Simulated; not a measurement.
**Si: the effect of functional**

The system is Si.

```xyz
1
Lattice="-1.6160 1.6160 1.3115 1.6160 -1.6160 1.3115 1.6160 1.6160 -1.3115" Properties=species:S:1:pos:R:3 pbc="T T T"
Si    0.0000    0.0000    0.0000
```

This isn't the form of Si at room conditions, which is diamond.

The cell isn't the ideal one: volume scaled by 0.98.

Alike in all runs:

- Program: an electronic-structure code
- Task: single point
- Potentials or basis: built-in PAW
- k mesh: 13 × 13 × 13
- Occupations: fermi-dirac, width 0.05 eV
- Spin: no spin polarisation

```csv
functional,cutoff,pressure (GPa)
LDA,420 eV (not typed: the program's choice for these potentials),1.8
PBEsol,420 eV (not typed: the program's choice for these potentials),?
r2SCAN,500 eV (not typed: the program's choice for these potentials),1.8
```

**Question.** What does the run with functional PBEsol give?

**Answer.** Pressure 3.1 GPa.

Caveats: the PAW data sets come from PBE, with cores solved anew for the run's functional, which leaves a small shift of forces and pressure.

Runs at the PBE level aren't shown here.

Wall-clock times: LDA single point, 4 s; PBEsol single point, 8 s; r2SCAN single point, 8 s. They ran on 2 threads of Intel Xeon at 2.5 GHz (Skylake/Cascade Lake). This isn't a like-for-like benchmark. The hosts were shared with other jobs. The program was a development build.
